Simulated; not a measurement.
# AlN with Sc replacing Al — gradients around a point defect

Defect: Sc replacing Al, neutral cell, 48 atoms; a supercell of AlN (wurtzite type, P6_3mc) built from a COD entry, with the ions relaxed around the defect (PBE).

```yaml
crystal:
  lattice:
    - [9.33000, 0.00000, 0.00000]
    - [-3.11000, 5.38668, 0.00000]
    - [0.00000, 0.00000, 9.96000]
  atoms:
    - { symbol: Sc, position: [0.22411, 0.16774, 0.99609] }
    - { symbol: Al, position: [0.22224, 0.16660, 0.50088] }
    - { symbol: Al, position: [0.21987, 0.66488, 0.99998] }
    - { symbol: Al, position: [0.22310, 0.66740, 0.50022] }
    - { symbol: Al, position: [0.55769, 0.16645, 0.00024] }
    - { symbol: Al, position: [0.55602, 0.16553, 0.49991] }
    - { symbol: Al, position: [0.56022, 0.67237, 0.99980] }
    - { symbol: Al, position: [0.55645, 0.66897, 0.50007] }
    - { symbol: Al, position: [0.88777, 0.16875, 0.00027] }
    - { symbol: Al, position: [0.88778, 0.16614, 0.49990] }
    - { symbol: Al, position: [0.88513, 0.66056, 0.99952] }
    - { symbol: Al, position: [0.88717, 0.66508, 0.50013] }
    - { symbol: Al, position: [0.11026, 0.33388, 0.25374] }
    - { symbol: Al, position: [0.10928, 0.33552, 0.74713] }
    - { symbol: Al, position: [0.10983, 0.83119, 0.25351] }
    - { symbol: Al, position: [0.10873, 0.82782, 0.74723] }
    - { symbol: Al, position: [0.44606, 0.33485, 0.25379] }
    - { symbol: Al, position: [0.44911, 0.33699, 0.74678] }
    - { symbol: Al, position: [0.44410, 0.83297, 0.24950] }
    - { symbol: Al, position: [0.44438, 0.83337, 0.75016] }
    - { symbol: Al, position: [0.77743, 0.33295, 0.24996] }
    - { symbol: Al, position: [0.77706, 0.33198, 0.75034] }
    - { symbol: Al, position: [0.77809, 0.83366, 0.24977] }
    - { symbol: Al, position: [0.77823, 0.83439, 0.75021] }
    - { symbol: N, position: [0.22240, 0.16677, 0.20355] }
    - { symbol: N, position: [0.22267, 0.16680, 0.69434] }
    - { symbol: N, position: [0.22130, 0.66602, 0.19153] }
    - { symbol: N, position: [0.22382, 0.66796, 0.68929] }
    - { symbol: N, position: [0.55496, 0.16662, 0.19127] }
    - { symbol: N, position: [0.55608, 0.16473, 0.68961] }
    - { symbol: N, position: [0.55565, 0.66656, 0.19094] }
    - { symbol: N, position: [0.55677, 0.67014, 0.69000] }
    - { symbol: N, position: [0.88928, 0.16722, 0.19142] }
    - { symbol: N, position: [0.88757, 0.16591, 0.68959] }
    - { symbol: N, position: [0.88871, 0.66623, 0.19091] }
    - { symbol: N, position: [0.88645, 0.66453, 0.69010] }
    - { symbol: N, position: [0.11048, 0.33381, 0.44391] }
    - { symbol: N, position: [0.10297, 0.34242, 0.93559] }
    - { symbol: N, position: [0.11000, 0.83156, 0.44391] }
    - { symbol: N, position: [0.10145, 0.81044, 0.93571] }
    - { symbol: N, position: [0.44577, 0.33459, 0.44419] }
    - { symbol: N, position: [0.46392, 0.34875, 0.93524] }
    - { symbol: N, position: [0.44440, 0.83319, 0.43981] }
    - { symbol: N, position: [0.44323, 0.83218, 0.94173] }
    - { symbol: N, position: [0.77742, 0.33292, 0.44012] }
    - { symbol: N, position: [0.77564, 0.32914, 0.94083] }
    - { symbol: N, position: [0.77794, 0.83361, 0.44013] }
    - { symbol: N, position: [0.78100, 0.83786, 0.94114] }
```

Sites (sets of like atoms) are named by element and the number of their first atom in this list.

The defect sits at fractional position (0.2241, 0.1677, 0.9961).

Method: Kohn–Sham DFT, PBE, plane waves and PAW (field gradients read without the response of the frozen cores, which leaves them typically 4 to 6 % off), scalar-relativistic, 420 eV cutoff, Γ-centred 3×4×3 k-points, Fermi–Dirac smearing 0.01 eV.

Conventions: |V_zz| ≥ |V_yy| ≥ |V_xx|, η = (V_xx − V_yy)/V_zz, C_Q = eQV_zz/h.

Moments used: Q(45Sc) = -220.0 mb; Q(14N) = 20.44 mb; Q(27Al) = 146.6 mb.

Q: List the sites by distance from the defect with their parameters.

A: The run is not spin-polarised.

```json
{"site": "Sc", "atoms alike": "1", "distance (Å)": "0.00", "to the next image (Å)": "6.22", "V_zz (10²¹ V/m²)": "1.60", "η": "0.47", "C_Q (MHz)": "-8.53"}
{"site": "N38", "atoms alike": "1", "distance (Å)": "2.01", "to the next image (Å)": "4.71", "V_zz (10²¹ V/m²)": "-2.37", "η": "0.11", "C_Q (MHz)": "-1.17"}
{"site": "N40", "atoms alike": "1", "distance (Å)": "2.02", "to the next image (Å)": "4.71", "V_zz (10²¹ V/m²)": "-2.40", "η": "0.03", "C_Q (MHz)": "-1.18"}
{"site": "N42", "atoms alike": "1", "distance (Å)": "2.03", "to the next image (Å)": "6.36", "V_zz (10²¹ V/m²)": "-2.25", "η": "0.01", "C_Q (MHz)": "-1.11"}
{"site": "N25", "atoms alike": "1", "distance (Å)": "2.07", "to the next image (Å)": "6.55", "V_zz (10²¹ V/m²)": "-1.91", "η": "0.02", "C_Q (MHz)": "-0.946"}
{"site": "N26", "atoms alike": "1", "distance (Å)": "3.01", "to the next image (Å)": "6.91", "V_zz (10²¹ V/m²)": "0.41", "η": "0.38", "C_Q (MHz)": "0.200"}
{"site": "Al18", "atoms alike": "1", "distance (Å)": "3.08", "to the next image (Å)": "6.91", "V_zz (10²¹ V/m²)": "0.56", "η": "0.88", "C_Q (MHz)": "1.98"}
{"site": "Al16", "atoms alike": "1", "distance (Å)": "3.08", "to the next image (Å)": "5.35", "V_zz (10²¹ V/m²)": "0.50", "η": "0.77", "C_Q (MHz)": "1.78"}
{"site": "Al14", "atoms alike": "1", "distance (Å)": "3.08", "to the next image (Å)": "5.34", "V_zz (10²¹ V/m²)": "0.53", "η": "0.73", "C_Q (MHz)": "1.86"}
{"site": "Al3", "atoms alike": "1", "distance (Å)": "3.11", "to the next image (Å)": "3.11", "V_zz (10²¹ V/m²)": "0.94", "η": "0.55", "C_Q (MHz)": "3.33"}
{"site": "Al5", "atoms alike": "1", "distance (Å)": "3.12", "to the next image (Å)": "5.38", "V_zz (10²¹ V/m²)": "0.83", "η": "0.41", "C_Q (MHz)": "2.96"}
{"site": "Al17", "atoms alike": "1", "distance (Å)": "3.13", "to the next image (Å)": "6.96", "V_zz (10²¹ V/m²)": "-0.34", "η": "0.96", "C_Q (MHz)": "-1.19"}
{"site": "Al10", "atoms alike": "1", "distance (Å)": "5.85", "to the next image (Å)": "5.92", "V_zz (10²¹ V/m²)": "0.33", "η": "0.15", "C_Q (MHz)": "1.17"}
{"site": "N45", "atoms alike": "1", "distance (Å)": "6.48", "to the next image (Å)": "6.50", "V_zz (10²¹ V/m²)": "0.074", "η": "0.70", "C_Q (MHz)": "0.036"}
```

The nearest sites are listed, then the nearest (where missing) and the farthest of each element: 14 of 48 sites, with |V_zz| up to 0.95 on the others.

In the pure host the sites of Al and N aren't cubic and carry a gradient already, which isn't given here, so their values aren't the defect's effect alone.

The impurity has 4 N at 2.01–2.07 Å; also 1 N at 3.01 Å.

The defect repeats with the cell of 48 atoms, so it feels its images. Al3, Al10 and N45 lie about as near to a second image as to the first, so V_zz and η there (zeros too) aren't those beside a lone defect. The shape of the repeated cell lowers the symmetry of the defect's site from 3m to 1, so η and the spread among like neighbours partly reflect the cell. The cell keeps the host's lattice, and with the defect in it the PBE pressure is 7 GPa. Where η is near 1 the sign of V_zz means little.

The relaxation (6 steps) took 3.9 min of wall time (15 min of CPU time) and 2.6 GiB at its peak, on 4 threads of Arm Neoverse V2 (aarch64; 8 cores open to the job, memory cap 8.0 GiB, no GPU), a shared host with a load of 0.1 a core.
